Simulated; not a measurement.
LaMg, DFT, LDA, all-electron LAPW, scalar-relativistic, run on 1 thread of Intel(R) Xeon(R) Platinum 8375C CPU @ 2.90GHz (Ice Lake) on a shared host.

The geometry is COD entry 9008820, unchecked; take it as a test cell. The listed cell was then made from it by scaling, straining or moving an atom.

Command: `dft run input.yaml --threads 1 --pin off --max-ram 3072MiB --backend cpu --events-out ev --progress --plain --runs-dir out`

```yaml
crystal:
  lattice:
    - [3.9517390314, 0.0, 0.0]
    - [0.0, 3.9517390314, 0.0]
    - [0.0, 0.0, 3.9517390314]
  atoms:
    - { symbol: La, position: [0.5, 0.5, 0.5] }
    - { symbol: Mg, position: [0.0, 0.0, 0.0] }
kpoints:
  mp_grid: { grid: [10, 10, 10] }
  band_path:
    path:
      - [0.0, 0.0, 0.0]
      - [0.0, 0.5, 0.0]
      - [0.5, 0.5, 0.0]
      - [0.0, 0.0, 0.0]
      - [0.5, 0.5, 0.5]
      - [0.0, 0.5, 0.0]
      - [0.5, 0.5, 0.5]
      - [0.5, 0.5, 0.0]
    npoints: 5
scf:
  occupations: { method: fermi_dirac, width: 0.08 }
hamiltonian:
  xc: lda
  pseudopotentials: { kind: all_electron, lapw: { basis_error: 0.00025 } }
output:
  forces: true
  stress: true
  eigenvalues: true
```

Q: How large is the problem that the program sets up?

A: 56 irreducible k-points, 251 plane waves at Γ, 23 bands.

Q: About how long does it take, and how much memory does it use?

A: 11 s of wall time for 9 SCF iterations, with a peak of 0.36 GiB. Times on shared machines scatter by tens of per cent.
